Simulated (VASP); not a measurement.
# BAs (F-43m) in VASP: notebook

One crystal, BAs, is run at these levels: revPBE, BLYP, BLYP+ULG, RPBE+D3(BJ); tasks: relaxation of cell and atoms, relaxation of the atoms, atomic charges.

Everything below comes from runs of VASP 6.6.1. Logs are shortened: lines on timing, memory, paths and dates and some standing lists are left out, and cuts for length are marked.

**1. The structure**

The structure is cubic, space group F-43m (No. 216). Conventional cell: a = 4.777 Å, b = 4.777 Å, c = 4.777 Å, α = 90.00°, β = 90.00°, γ = 90.00°. As (site symmetry -43m) has 4 B at 2.07 Å as nearest neighbours. B (site symmetry -43m) is surrounded by 4 As at 2.07 Å.

**2. Relaxation of cell and atoms, revPBE**

Contents of INCAR:

```
PREC = Accurate
ENCUT = 600
EDIFF = 1E-7
ISMEAR = -1
SIGMA = 0.05
LREAL = False
LASPH = True
NELM = 80
ALGO = Normal
ISIF = 3
LWAVE = False
LCHARG = False
GGA = RE
IBRION = 2
NSW = 60
EDIFFG = -0.02
```

Contents of KPOINTS:

```
Automatic mesh
0
Gamma
  10 10 10
```

Contents of POSCAR:

```
BAs
1.0
    0.0000000000      2.3885000000      2.3885000000
    2.3885000000      0.0000000000      2.3885000000
    2.3885000000      2.3885000000      0.0000000000
As B
1 1
Direct
    0.7500000000      0.7500000000      0.7500000000
    0.0000000000      0.0000000000      0.0000000000
```

Potentials or basis: VASP PAW PBE potentials, release 64 (As, B).

Command:

```sh
$ cat potpaw_PBE.64/As/POTCAR potpaw_PBE.64/B/POTCAR > POTCAR
$ mpirun -np 1 vasp_std > vasp.out
```

OUTCAR:

```text
PREC = Accurate
   ENCUT = 600
   EDIFF = 1E-7
   ISMEAR = -1
   LREAL = False
   LASPH = True
   NELM = 80
   ISIF = 3
   GGA = RE
   IBRION = 2
   NSW = 60
   EDIFFG = -0.02

 ion  position               nearest neighbor table
   1  0.750  0.750  0.750-   2 2.07   2 2.07   2 2.07   2 2.07
   2  0.000  0.000  0.000-   1 2.07   1 2.07   1 2.07   1 2.07

  LATTYP: Found a face centered cubic cell.
 ALAT       =     4.7770000000

  Lattice vectors:

 A1 = (   0.0000000000,   2.3885000000,   2.3885000000)
 A2 = (   2.3885000000,   0.0000000000,   2.3885000000)
 A3 = (   2.3885000000,   2.3885000000,   0.0000000000)

Analysis of symmetry for initial positions (statically):
=====================================================================
 Subroutine PRICEL returns:
 Original cell was already a primitive cell.

 Routine SETGRP: Setting up the symmetry group for a
 face centered cubic supercell.

 Subroutine GETGRP returns: Found 24 space group operations
 (whereof 24 operations were pure point group operations)
 out of a pool of 48 trial point group operations.

The static configuration has the point symmetry T_d .

Analysis of symmetry for dynamics (positions and initial velocities):
=====================================================================
 Subroutine PRICEL returns:
 Original cell was already a primitive cell.

 Routine SETGRP: Setting up the symmetry group for a
 face centered cubic supercell.

 Subroutine GETGRP returns: Found 24 space group operations
 (whereof 24 operations were pure point group operations)
 out of a pool of 48 trial point group operations.

The dynamic configuration has the point symmetry T_d .

 Subroutine INISYM returns: Found 24 space group operations
 (whereof 24 operations are pure point group operations),
 and found     1 'primitive' translations

----------------------------------------------------------------------------------------

                                     Primitive cell

  volume of cell :      27.2525

  direct lattice vectors                    reciprocal lattice vectors
     0.000000000  2.388500000  2.388500000    -0.209336404  0.209336404  0.209336404
     2.388500000  0.000000000  2.388500000     0.209336404 -0.209336404  0.209336404
     2.388500000  2.388500000  0.000000000     0.209336404  0.209336404 -0.209336404

  length of vectors
     3.377849094  3.377849094  3.377849094     0.362581287  0.362581287  0.362581287

  position of ions in fractional coordinates (direct lattice)
     0.750000000  0.750000000  0.750000000
     0.000000000  0.000000000  0.000000000

  ion indices of the primitive-cell ions
   primitive index   ion index
                 1           1
                 2           2

----------------------------------------------------------------------------------------

 KPOINTS: Automatic mesh

Automatic generation of k-mesh.
 Grid dimensions read from file:
 generate k-points for:   10   10   10

 Generating k-lattice:

  Cartesian coordinates                     Fractional coordinates (reciprocal lattice)
    -0.020933640  0.020933640  0.020933640     0.100000000  0.000000000  0.000000000
     0.020933640 -0.020933640  0.020933640     0.000000000  0.100000000  0.000000000
     0.020933640  0.020933640 -0.020933640     0.000000000  0.000000000  0.100000000

  Length of vectors
     0.036258129  0.036258129  0.036258129

  Shift w.r.t. Gamma in fractional coordinates (k-lattice)
     0.000000000  0.000000000  0.000000000

 Subroutine IBZKPT returns following result:
 ===========================================

 Found     47 irreducible k-points:

 Following reciprocal coordinates:
            Coordinates               Weight
  0.000000  0.000000  0.000000      1.000000
  0.100000  0.000000  0.000000      8.000000
  0.200000  0.000000  0.000000      8.000000
  0.300000  0.000000  0.000000      8.000000
  0.400000  0.000000  0.000000      8.000000
  0.500000  0.000000  0.000000      4.000000
[... 39 lines left out ...]
 -0.300000  0.400000  0.200000     24.000000
 -0.300000  0.500000  0.200000     12.000000
   k-points           NKPTS =     47   k-points in BZ     NKDIM =     47   number of bands    NBANDS=      8
   number of dos      NEDOS =    301   number of ions     NIONS =      2
   total plane-waves  NPLWV =  21952
   dimension x,y,z NGX =    28 NGY =   28 NGZ =   28
   dimension x,y,z NGXF=    56 NGYF=   56 NGZF=   56
   ions per type =               1   1
   NGX,Y,Z   is equivalent  to a cutoff of  13.78, 13.78, 13.78 a.u.
   NGXF,Y,Z  is equivalent  to a cutoff of  27.56, 27.56, 27.56 a.u.
 SYSTEM =  unknown system
   PREC   = accura    normal or accurate (medium, high low for compatibility)
   ISTART =      0    job   : 0-new  1-cont  2-samecut
   ICHARG =      2    charge: 1-file 2-atom 10-const
   ISPIN  =      1    spin polarized calculation?
   LNONCOLLINEAR =      F non collinear calculations
   LSORBIT =      F    spin-orbit coupling
   LASPH  =      T    aspherical Exc in radial PAW
   ENCUT  =  600.0 eV  44.10 Ry    6.64 a.u.   6.75  6.75  6.75*2*pi/ulx,y,z
   NELM   =     80;   NELMIN=  2; NELMDL= -5     # of ELM steps
   EDIFF  = 0.1E-06   stopping-criterion for ELM
   LREAL  =      F    real-space projection
   EDIFFG = -.2E-01   stopping-criterion for IOM
   NSW    =     60    number of steps for IOM
   IBRION =      2    ionic relax: 0-MD 1-quasi-New 2-CG
   NFREE  =      1    steps in history (QN), initial steepest desc. (CG)
   ISIF   =      3    stress and relaxation
   ISYM   =      2    0-nonsym 1-usesym 2-fastsym
   POTIM  = 0.5000    time-step for ionic-motion
   TEBEG  =    0.0;   TEEND  =   0.0 temperature during run
   PSTRESS=    0.0 pullay stress
   NELECT =       8.0000    total number of electrons
   NUPDOWN=      -1.0000    fix difference up-down
   EMIN   =  10.00;   EMAX   =-10.00  energy-range for DOS
   EFERMI =   0.00;   METHOD = LEGACY
   ISMEAR =    -1;   SIGMA  =   0.05  broadening in eV -4-tet -1-fermi 0-gaus
   EFERMI_NEDOS =   21; number of points for ismear=-14 and -15
   IALGO  =     38    algorithm
   IMIX   =      4    mixing-type and parameters
     AMIX     =   0.40;   BMIX     =  1.00
     AMIX_MAG =   1.60;   BMIX_MAG =  1.00
  volume/ion in A,a.u.               =      13.63        91.95
  Fermi-wavevector in a.u.,A,eV,Ry     =   1.088018  2.056057 16.106360  1.183784
  Thomas-Fermi vector in A             =   2.224191
   LORBIT       =      0    0 simple, 1 ext, 2 COOP (PROOUT), +10 PAW based schemes
   GGA     = RE    functional components
   LHFCALC =     F    Hartree Fock is set to
   AEXX    =    0.0000 exact exchange contribution
   IVDW    =     0    specifies the selected vdW correction
   LEPSILON=     F    determine dielectric tensor
   LRPA    =     F    only Hartree local field effects (RPA)
 conjugate gradient relaxation of ions
 non-spin polarized calculation
  energy-cutoff  :      600.00
  volume of cell :       27.25
 maximum number of plane-waves:       941
   NGX = 13   NGY = 13   NGZ = 13

--------------------------------------- Ionic step        1  -------------------------------------------

 number of electron       8.0000000 magnetization

 Free energy of the ion-electron system (eV)
  ---------------------------------------------------
  ext. energy  EPLUGINS =         0.00000000
  ---------------------------------------------------
  free energy    TOTEN  =       -10.84964167 eV

  energy without entropy =      -10.84964160  energy(sigma->0) =      -10.84964163

------------------------ aborting loop because EDIFF is reached ----------------------------------------

  FORCE on cell =-STRESS in cart. coord.  units (eV):
  Direction    XX          YY          ZZ          XY          YZ          ZX
  --------------------------------------------------------------------------------------
  -------------------------------------------------------------------------------------
  Total        0.9104162      0.9104162      0.9104162      0.0000000      0.0000000      0.0000000
  in kB       53.5235410     53.5235410     53.5235410      0.0000000      0.0000000      0.0000000
  external PRESSURE =      53.5235410 kB  Pullay stress =       0.0000000 kB
[... 57 lines left out ...]
  energy  without entropy=      -10.8594200744  energy(sigma->0) =      -10.85942009

--------------------------------------- Ionic step        3  -------------------------------------------

 number of electron       8.0000000 magnetization

 Free energy of the ion-electron system (eV)
  ---------------------------------------------------
  ext. energy  EPLUGINS =         0.00000000
  ---------------------------------------------------
  free energy    TOTEN  =       -10.86704966 eV

  energy without entropy =      -10.86704961  energy(sigma->0) =      -10.86704963

 E-fermi :   6.3851     XC(G=0): -10.3526

 val. band max:        5.7828859682   @ k =   0.0000   0.0000   0.0000
 cond. band min:       7.0218015496   @ k =   0.4000   0.4000   0.0000
 fundamental gap:      1.2389155814
 Fermi energy:         6.3851320795

 k-point     1 :       0.0000    0.0000    0.0000
  band No.  band energies     occupation
      1      -9.2738      2.00000
      2       5.7829      1.99999
      3       5.7829      1.99999
      4       5.7829      1.99999
      5       9.0112      0.00000
      6       9.0112      0.00000
      7       9.0112      0.00000
      8       9.9984      0.00000
[... 419 lines left out ...]
 k-point    40 :      -0.2000    0.3000    0.1000
  band No.  band energies     occupation
      1      -6.7573      2.00000
      2      -0.7707      2.00000
      3       0.9704      2.00000
      4       3.3368      2.00000
      5       9.8628      0.00000
      6      10.8865      0.00000
      7      11.9407      0.00000
      8      13.7837      0.00000

 [... further k-points ...]
[... 5 lines left out ...]
  --------------------------------------------------------------------------------------
  -------------------------------------------------------------------------------------
  Total        0.0006051      0.0006051      0.0006051     -0.0000000      0.0000000      0.0000000
  in kB        0.0342192      0.0342192      0.0342192     -0.0000000      0.0000000      0.0000000
  external PRESSURE =       0.0342192 kB  Pullay stress =       0.0000000 kB
[... 17 lines left out ...]
  FREE ENERGIE OF THE ION-ELECTRON SYSTEM (eV)
  ---------------------------------------------------
  free  energy   TOTEN  =       -10.8670496554 eV

  energy  without entropy=      -10.8670496063  energy(sigma->0) =      -10.86704963

 reached required accuracy - stopping structural energy minimisation
```

It took 40 s on 1 thread of Intel Xeon Platinum 8375C at 2.90GHz (Ice Lake), shared host; peak memory 0.17 GiB.

What came out:

```
Free energy                            : -10.8670 eV
Relaxed volume                         : 14.17 Å³/atom
Relaxed cell                           : a = 3.422 Å, b = 3.422 Å, c = 3.422 Å, α = 60.00°, β = 60.00°, γ = 60.00°
Space group after relaxing (to 0.05 Å) : F-43m (No. 216)
Energy gained by relaxing              : 8.7 meV/atom
Ionic steps                            : 3
Pressure after relaxing                : 0.0 GPa
Band gap on the k mesh                 : 1.24 eV, indirect (least direct gap 3.23 eV)
```

The path:
```
step  energy change (eV)  largest force (eV/Å)  pressure (GPa)  volume (Å³)
   1              0.0000                0.0000            5.35        27.25
   2             -0.0098                0.0000           -3.15        29.09
   3             -0.0174                0.0000            0.00        28.33
```

Final structure:
```
As B
1.0
     0.00000    2.41965    2.41965
     2.41965    0.00000    2.41965
     2.41965    2.41965    0.00000
As B
1 1
Cartesian
  3.6295 3.6295 3.6295
  0.0000 0.0000 0.0000
```

Caveat: the PAW data sets were made with another functional, which shifts forces and pressure a little.

**3. Relaxation of cell and atoms, BLYP**

Contents of INCAR:

```
SYSTEM = BAs
  PREC = Accurate
  ENCUT = 600
  EDIFF = 1E-7
  ISMEAR = -1
  SIGMA = 0.05
  LREAL = .False.
  LASPH = .True.
  NELM = 80
  ALGO = Normal
  ISIF = 3
  LWAVE = .False.
  LCHARG = .False.
  GGA = B5
  ALDAX = 1.0
  AGGAX = 1.0
  AGGAC = 1.0
  ALDAC = 0.0
  IBRION = 2
  NSW = 40
  EDIFFG = -0.005
```

Contents of KPOINTS:

```
Automatic mesh
0
Gamma
  10 10 10
  0 0 0
```

POSCAR is that of step 2.

Potentials or basis: VASP PAW PBE potentials, release 64 (As, B).

Command:

```sh
$ cat potpaw_PBE.64/As/POTCAR potpaw_PBE.64/B/POTCAR > POTCAR
$ mpirun -np 1 vasp_std > vasp.out
```

OUTCAR:

```text
SYSTEM = BAs
   PREC = Accurate
   ENCUT = 600
   EDIFF = 1E-7
   ISMEAR = -1
   LREAL = .False.
   LASPH = .True.
   NELM = 80
   ISIF = 3
   GGA = B5
   IBRION = 2
   NSW = 40
   EDIFFG = -0.005

 ion  position               nearest neighbor table
   1  0.750  0.750  0.750-   2 2.07   2 2.07   2 2.07   2 2.07
   2  0.000  0.000  0.000-   1 2.07   1 2.07   1 2.07   1 2.07

  LATTYP: Found a face centered cubic cell.
 ALAT       =     4.7770000000

  Lattice vectors:

 A1 = (   0.0000000000,   2.3885000000,   2.3885000000)
 A2 = (   2.3885000000,   0.0000000000,   2.3885000000)
 A3 = (   2.3885000000,   2.3885000000,   0.0000000000)

Analysis of symmetry for initial positions (statically):
=====================================================================
 Subroutine PRICEL returns:
[... 273 lines left out ...]
  free energy    TOTEN  =       -10.07050916 eV

  energy without entropy =      -10.07050916  energy(sigma->0) =      -10.07050916

 E-fermi :   6.5228     XC(G=0):  -9.6485

 val. band max:        5.8122132128   @ k =   0.0000   0.0000   0.0000
 cond. band min:       7.2669318164   @ k =   0.4000   0.4000   0.0000
 fundamental gap:      1.4547186036
 Fermi energy:         6.5227753224

 k-point     1 :       0.0000    0.0000    0.0000
  band No.  band energies     occupation
      1      -8.9247      2.00000
      2       5.8122      2.00000
      3       5.8122      2.00000
      4       5.8122      2.00000
      5       9.0988      0.00000
      6       9.0988      0.00000
      7       9.0988      0.00000
      8       9.6721      0.00000
[... 419 lines left out ...]
 k-point    40 :      -0.2000    0.3000    0.1000
  band No.  band energies     occupation
      1      -6.5230      2.00000
      2      -0.5713      2.00000
      3       1.2474      2.00000
      4       3.4895      2.00000
      5       9.9059      0.00000
      6      10.9280      0.00000
      7      12.0025      0.00000
      8      13.6664      0.00000

 [... further k-points ...]
[... 5 lines left out ...]
  --------------------------------------------------------------------------------------
  -------------------------------------------------------------------------------------
  Total       -0.0015262     -0.0015262     -0.0015262      0.0000000      0.0000000      0.0000000
  in kB       -0.0841033     -0.0841033     -0.0841033      0.0000000      0.0000000      0.0000000
  external PRESSURE =      -0.0841033 kB  Pullay stress =       0.0000000 kB
[... 17 lines left out ...]
  FREE ENERGIE OF THE ION-ELECTRON SYSTEM (eV)
  ---------------------------------------------------
  free  energy   TOTEN  =       -10.0705091630 eV

  energy  without entropy=      -10.0705091563  energy(sigma->0) =      -10.07050916

 reached required accuracy - stopping structural energy minimisation
```

OSZICAR:

```text
N       E                     dE             d eps       ncg     rms          rms(c)
DAV:   1     0.155362352079E+02    0.15536E+02   -0.42081E+03   752   0.979E+02
DAV:   2    -0.103767906717E+02   -0.25913E+02   -0.25279E+02  1184   0.115E+02
DAV:   3    -0.107679575937E+02   -0.39117E+00   -0.39117E+00   840   0.179E+01
DAV:   4    -0.107685968119E+02   -0.63922E-03   -0.63922E-03  1144   0.812E-01
[... 24 lines left out ...]
DAV:   3    -0.100708222119E+02    0.36702E-02   -0.75922E-03   856   0.504E-01    0.117E-01
DAV:   4    -0.100705226198E+02    0.29959E-03   -0.55675E-04   960   0.158E-01    0.672E-02
DAV:   5    -0.100705096917E+02    0.12928E-04   -0.36476E-05   864   0.427E-02    0.322E-02
DAV:   6    -0.100705092449E+02    0.44681E-06   -0.30349E-06   856   0.124E-02    0.110E-03
DAV:   7    -0.100705091630E+02    0.81862E-07   -0.17291E-07   616   0.291E-03
   3 F= -.10070509E+02 E0= -.10070509E+02  d E =-.465671E-01
```

Run time: 86 s. Hardware: 1 thread of Intel Xeon Platinum 8375C at 2.90GHz (Ice Lake), shared host; peak memory 0.17 GiB.

Results:

```yaml
Free_energy: -10.0705 eV
Relaxed_volume: 14.54 Å³/atom
Relaxed_cell: a = 3.452 Å, b = 3.452 Å, c = 3.452 Å, α = 60.00°, β = 60.00°, γ = 60.00°
Space_group_after_relaxing_to_0.05_Å: F-43m (No. 216)
Energy_gained_by_relaxing: 23.3 meV/atom
Ionic_steps: 3
Pressure_after_relaxing: 0.0 GPa
Band_gap_on_the_k_mesh: 1.45 eV, indirect (least direct gap 3.29 eV)
```

The path:
| step | energy change (eV) | largest force (eV/Å) | pressure (GPa) | volume (Å³) |
| --- | --- | --- | --- | --- |
| 1 | 0.0000 | 0.0000 | 8.68 | 27.25 |
| 2 | -0.0298 | 0.0000 | -4.32 | 30.27 |
| 3 | -0.0466 | 0.0000 | -0.01 | 29.07 |

Final structure:
```
As B
1.0
     0.00000    2.44059    2.44059
     2.44059    0.00000    2.44059
     2.44059    2.44059    0.00000
As B
1 1
Cartesian
  3.6609 3.6609 3.6609
  0.0000 0.0000 0.0000
```

Levels at points of the mesh, in eV from the valence-band top:
| k point | band 2 | band 3 | band 4 | band 5 | band 6 | band 7 |
| --- | --- | --- | --- | --- | --- | --- |
| (0.00, 0.00, 0.00) | 0.00 | 0.00 | 0.00 | 3.29 | 3.29 | 3.29 |
| (0.50, 0.00, 0.00) | -8.19 | -1.69 | -1.69 | 2.41 | 4.83 | 4.83 |
| (0.50, 0.50, 0.00) | -8.07 | -3.74 | -3.74 | 1.73 | 1.74 | 10.69 |

Caveat: the PAW data sets were made with another functional, which shifts forces and pressure a little. Zero-point motion and thermal expansion aren't in these numbers.

**4. Relaxation of the atoms, revPBE (atoms moved at random, drawn with an rms of 0.02 Å)**

Contents of INCAR:

```
PREC = Accurate
ENCUT = 900
EDIFF = 1E-7
ISMEAR = 0
SIGMA = 0.01
LREAL = False
LASPH = True
NELM = 100
ALGO = Normal
ISIF = 2
LWAVE = False
LCHARG = False
GGA = RE
IBRION = 2
NSW = 60
EDIFFG = -0.01
```

Contents of KPOINTS:

```
Automatic mesh
0
Gamma
  10 10 10
```

Contents of POSCAR:

```
BAs
1.0
    0.0000000000      2.3885000000      2.3885000000
    2.3885000000      0.0000000000      2.3885000000
    2.3885000000      2.3885000000      0.0000000000
As B
1 1
Direct
    0.7537530000      0.7443340000      0.7520710000
    0.0061660000     -0.0069410000      0.0032180000
```

Potentials or basis: VASP PAW PBE potentials, release 64 (As, B_h).

Command:

```sh
$ cat potpaw_PBE.64/As/POTCAR potpaw_PBE.64/B_h/POTCAR > POTCAR
$ mpirun -np 1 vasp_std > vasp.out
```

Run time: 12 min. Hardware: 1 thread of Intel Xeon Platinum 8488C (Sapphire Rapids), shared host; peak memory 0.46 GiB.

The run converged. Its results:

```yaml
Free_energy: -10.8490 eV
Energy_gained_by_relaxing: 0.3 meV/atom
Ionic_steps: 3
Pressure_after_relaxing: 5.3 GPa
Band_gap_on_the_k_mesh: 1.20 eV, indirect (least direct gap 3.28 eV)
```

The path:
| step | energy change (eV) | largest force (eV/Å) | pressure (GPa) |
| --- | --- | --- | --- |
| 1 | 0.0000 | 0.1518 | 5.33 |
| 2 | -0.0004 | 0.0971 | 5.32 |
| 3 | -0.0007 | 0.0011 | 5.32 |

Final structure:
```xyz
2
Lattice="0.0000 2.3885 2.3885 2.3885 0.0000 2.3885 2.3885 2.3885 0.0000" Properties=species:S:1:pos:R:3 pbc="T T T"
As    3.5740    3.6009    3.5795
B     2.3798    0.0182    2.3853
```

Levels at points of the mesh, in eV from the valence-band top:
```
           k point  band 1  band 2  band 3  band 4  band 5  band 6  band 7  band 8
(0.00, 0.00, 0.00)  -15.41    0.00    0.00    0.00    3.28    3.28    3.28    4.70
(0.50, 0.00, 0.00)  -12.53   -8.80   -1.83   -1.83    2.70    4.78    4.78    8.94
(0.00, 0.50, 0.00)  -12.53   -8.80   -1.83   -1.83    2.70    4.78    4.78    8.94
(0.00, 0.00, 0.50)  -12.53   -8.80   -1.83   -1.83    2.70    4.78    4.78    8.94
(0.50, 0.50, 0.50)  -12.53   -8.80   -1.83   -1.83    2.70    4.78    4.78    8.94
(0.50, 0.50, 0.00)  -11.20   -8.56   -4.09   -4.09    1.44    1.48   11.42   11.42
(0.00, 0.50, 0.50)  -11.20   -8.56   -4.09   -4.09    1.44    1.48   11.42   11.42
(0.50, 0.00, 0.50)  -11.20   -8.56   -4.09   -4.09    1.44    1.48   11.42   11.42
```

Caveat: the PAW data sets were made with another functional, which shifts forces and pressure a little. A k mesh can miss the band edges.

(Part 1 of 2 ends here.)
